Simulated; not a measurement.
Debugging a calculation of TiO

Someone meant to compute TiO with r2SCAN, plane waves and PAW and wrote this input.

```yaml
crystal:
  lattice:
    - [2.8516080131, 0.0, 0.0]
    - [-1.4258040066, 2.469564981, 0.0]
    - [0.0, 0.0, 5.567503]
  atoms:
    - { symbol: Ti, position: [0.3333333333, 0.6666666667, 0.25] }
    - { symbol: Ti, position: [0.6666666667, 0.3333333333, 0.75] }
    - { symbol: O, position: [0.0, 0.0, 0.0] }
    - { symbol: O, position: [0.0, 0.0, 0.5] }
basis:
  ecutwfc: 500
kpoints:
  mp_grid: { grid: [18, 18, 8] }
hamiltonian:
  xc: r2scan
scf:
  occupations: { method: gaussian, width: 0.1 }
output:
  forces: true
  stress: true
  eigenvalues: true
magnetization:
  spin_orbit: true
```

Command:

```bash
dft run input.yaml --threads 1 --pin off --max-ram 2560MiB --backend cpu --events-out ev --progress --plain --runs-dir out
```

Output, shortened:

```text
Error: inconsistent input (magnetization.spin_orbit, magnetization.noncollinear): true requires noncollinear: true — spin–orbit coupling acts on 2-spinor wavefunctions; set both flags
```

Task: Name the fault and the cure.

Result: The fault is spin-orbit coupling without non-collinear spin. The coupling acts on two-component spinors. The cure is the spin-orbit key removed, as no coupling was intended (to keep it, non-collinear spin must be switched on).

The change to the input:

```diff
-magnetization:
-  spin_orbit: true
```

With the mended input the run converges and gives a pressure of -5.33 GPa, no gap.

Time of the mended run: 22 s on 1 thread of Arm Neoverse V2, on a shared host, peak memory 0.53 GiB.

This form isn't the usual stable structure of the compound.